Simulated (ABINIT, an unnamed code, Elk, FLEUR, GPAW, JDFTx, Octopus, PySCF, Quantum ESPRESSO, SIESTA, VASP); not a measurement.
BAs: 12 runs at one level of theory

```
CELL_PARAMETERS angstrom
0.00000 2.38850 2.38850
2.38850 0.00000 2.38850
2.38850 2.38850 0.00000
ATOMIC_POSITIONS crystal
As 0.75000 0.75000 0.75000
B 0.00000 0.00000 0.00000
```

Alike in all runs: functional PBE; k mesh 10 × 10 × 10; occupations fermi-dirac, width 0.05 eV; no spin polarisation; no spin-orbit coupling. Pressure is positive in compression and, in plane waves, holds the error of the finite cutoff, which the unnamed code's Pulay term estimates and takes out.

```csv
program and potentials,plane-wave cutoff (eV),notes,band gap (eV),pressure (GPa)
"FLEUR, all-electron, FLAPW",-,-,1.19,-
"unnamed code, unnamed-code PAW (earlier soft set)",420,9 valence electrons an atom on average; Pulay term of +0.08 GPa included,1.18,2.77
"SIESTA, files PseudoDojo sr-pbe-0.4.1-standard, DZP (energy shift 0.003 Ry; two zetas on semicore shells)",-,atomic basis; 9 valence electrons an atom on average,1.34,4.74
"PySCF, DZVP-MOLOPT-SR/GTH-PBE (potentials made for PBE)",-,atomic basis; 4 valence electrons an atom on average,1.23,-
"JDFTx, PseudoDojo-SR-PBE-0.5-standard",1143,9 valence electrons an atom on average,1.20,2.74
"Quantum ESPRESSO, SSSP 1.3 efficiency PBE",748,4 valence electrons an atom on average,1.17,3.44
"ABINIT, JTH PAW PBE v2.0",408,9 valence electrons an atom on average,1.18,2.80
"GPAW, GPAW PAW data sets (gpaw-data 1.2.1)",800,4 valence electrons an atom on average,1.18,3.28
"unnamed code, all-electron LAPW, scalar-relativistic",-,-,1.19,2.73
"VASP, PBE PAW files As, B, 520 eV",520,4 valence electrons an atom on average,1.18,3.43
"Octopus, pseudodojo_pbe (PseudoDojo 0.5, PBE)",-,9 valence electrons an atom on average,1.20,-
"Elk, all-electron APW+lo, large basis",-,-,1.19,-
```

The band gap spans 1.17 (Quantum ESPRESSO, SSSP 1.3 efficiency PBE) to 1.34 eV (SIESTA, files PseudoDojo sr-pbe-0.4.1-standard, DZP (energy shift 0.003 Ry; two zetas on semicore shells)), with all-electron results at 1.19. The pressure spans 2.73 (unnamed code, all-electron LAPW, scalar-relativistic) to 4.74 GPa (SIESTA, files PseudoDojo sr-pbe-0.4.1-standard, DZP (energy shift 0.003 Ry; two zetas on semicore shells)), with all-electron results at 2.73. Spin-orbit coupling, left out here, moves the band edges of heavy atoms. The gap is indirect and read on the mesh alone. Rows in atomic bases carry the error of their basis and grid, which can be large.

The functional is the same throughout but for its coding, so the spread measures potentials, basis and numerics; runs on potential files found faulty are left out.

Timing (inputs of 2 atoms): PBE single point in the unnamed code (2 runs), 1.7 to 7.2 s each on one thread. Each time covers all that its run computed. The hosts were shared, and the unnamed code was a development build. Quantum ESPRESSO was version 7.5.
